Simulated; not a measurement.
## V2H at several levels of theory

One geometry, relaxed with PBE, and single points on it; plane waves with PAW potentials, scalar-relativistic unless the row names spin-orbit coupling. Collinear spin, which adds to the cost, in r2SCAN (no moment survived); no spin polarisation in PBE, LDA. Meshes are on the primitive cell of 3 atoms. Gaps are the least over mesh and band path; pressure is positive in compression. Smearing is Gaussian, 0.10 eV.

```xyz
3
Lattice="2.2172 -1.4762 -0.0322 2.2172 1.4762 -0.0322 -0.4890 0.0000 4.4268" Properties=species:S:1:pos:R:3 pbc="T T T"
V     3.0576    0.0000    3.1914
V     0.8878    0.0000    1.1710
H     2.2172    0.0000   -0.0322
```

```tsv
level	cutoff (eV)	k mesh	gap (eV)	pressure (GPa)	rough cost with bands (core-min)
PBE	420	18×18×10	0	0.0	1.2
r2SCAN	500	18×18×10	0	-3.1	5
LDA	420	18×18×10	0	-12.3	1.1
```